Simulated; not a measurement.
The system is BW.

```
CELL_PARAMETERS angstrom
1.58091 -4.24112 0.00000
1.58091 4.24112 0.00000
0.00000 0.00000 3.09513
ATOMIC_POSITIONS crystal
W 0.14461 0.85539 0.25000
W 0.85539 0.14461 0.75000
B 0.43898 0.56102 0.25000
B 0.56102 0.43898 0.75000
```

The cell comes from a database or a generator and needn't be the stable form of this composition.

| Quantity | Value |
| --- | --- |
| Program | unnamed code |
| Task | relaxation of cell and atoms |
| Functional | BLYP |
| Potentials or basis | built-in PAW |
| Cutoff | 420 eV (not typed: the program's choice for these potentials) |
| k mesh | 9 × 9 × 9 |
| Occupations | fermi-dirac, width 0.05 eV |
| Spin | no spin polarisation |

At the start: volume 10.38 Å³/atom.

Problem. Where does the relaxation end?

Solution. It ends after 9 steps and the volume is 10.83 Å³/atom (+4.4 %); space group Cmcm (No. 63, to 0.05 Å).

The path:
| step | energy change (eV) | largest force (eV/Å) | volume (Å³) |
| --- | --- | --- | --- |
| 1 | 0.0000 | 0.1293 | 41.50 |
| 2 | -0.0278 | 0.3937 | 44.76 |
| 3 | -0.0802 | 0.1064 | 43.44 |
| 4 | -0.0812 | 0.0098 | 43.31 |
| 5 | -0.0813 | 0.0071 | 43.33 |
| 6 | -0.0813 | 0.0009 | 43.32 |
| 7 | -0.0835 | 0.0015 | 43.32 |
| 8 | -0.0835 | 0.0001 | 43.33 |
| 9 | -0.0835 | 0.0001 | 43.33 |

Final structure:
```cif
data_structure
_symmetry_space_group_name_H-M 'P 1'
_symmetry_Int_Tables_number 1
_cell_length_a 4.6066
_cell_length_b 4.6066
_cell_length_c 3.1197
_cell_angle_alpha 90.000
_cell_angle_beta 90.000
_cell_angle_gamma 139.119
_cell_volume 43.33
loop_
_atom_site_label
_atom_site_type_symbol
_atom_site_fract_x
_atom_site_fract_y
_atom_site_fract_z
_atom_site_occupancy
W1 W 0.14480 0.85520 0.25000 1
W2 W 0.85520 0.14480 0.75000 1
B1 B 0.44073 0.55927 0.25000 1
B2 B 0.55927 0.44073 0.75000 1
```

Caveat: the plane-wave basis is chosen anew once the cell has moved, so the energies of steps on either side of that aren't comparable; the PAW data sets come from PBE, with cores solved anew for the run's functional, which leaves a small shift of forces and pressure.

Cost: a run of the BLYP cell relaxation behind this (4 atoms in its input) needed 39 s of wall time on one thread of Intel Xeon at 2.3 GHz, with a peak memory of 0.43 GiB. The command was `dft run input.yaml --threads 1 --pin off --max-ram 3584MiB --backend cpu --events-out ev --progress --plain --runs-dir out`. The host was shared, and the program was a development build.
